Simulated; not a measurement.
## Compressing CsO$_{2}$: a fit and a missing row

CsO$_{2}$, I4/mmm, a = 4.323 Å, c = 7.175 Å. The structure is a COD entry; whether it is the stable form wasn't checked. The program: PBEsol, PAW, 420 eV, Γ-centred 14×14×14 mesh on 3 atoms, Gaussian smearing 0.10 eV; collinear spin, largest moment 0.3 μB. Shape and atoms are relaxed at each volume; pressure is positive in compression.

| V (Å³/atom) | P (GPa) |
| --- | --- |
| 19.668 | ? |
| 20.338 | 2.68 |
| 21.009 | 1.59 |
| 21.679 | 0.72 |
| 22.350 | 0.00 |
| 23.020 | -0.60 |
| 23.691 | -1.09 |
| 24.585 | -1.60 |

**Question.** Take V0 = 22.350 Å³/atom, fit the third-order Birch–Murnaghan form to the other rows, and predict the missing pressure.

**Answer.** With the Eulerian strain f = ½[(V0/V)^(2/3) − 1] and y = P/[3f(1 + 2f)^(5/2)], the form is the line y = B0 + 1.5 B0 (B0′ − 4) f. Rows (f, y): 0.03245, 23.52; 0.02106, 22.70; 0.01026, 22.23; -0.00975, 21.55; -0.01905, 21.02; -0.03078, 20.31. Means f = 0.0006983, y = 21.888; Σ(Δf)² = 0.003004, ΣΔfΔy = 0.1420; the slope is their ratio. y = 21.86 + 47.26 f GPa, so B0 = 21.9 GPa and B0′ = 4 + 2 × (47.26)/(3 × 21.86) = 5.44. At V = 19.668, f = 0.04448, y = 23.962 and P = 3.96 GPa. The run gave 3.97 GPa, so the fit is 0.01 GPa too low, within twice the rms miss on the fitted rows (0.009 GPa).

Wall-clock times with 3 atoms in the input, where recorded: PBEsol fixed-volume relaxation (6 runs), 2.5 to 5 min each; PBEsol cell relaxation, 4.7 min. They ran on one thread of Arm Neoverse V1. The times give a sense of scale, and aren't a controlled comparison. The hosts were shared with other jobs. The program was a development build.
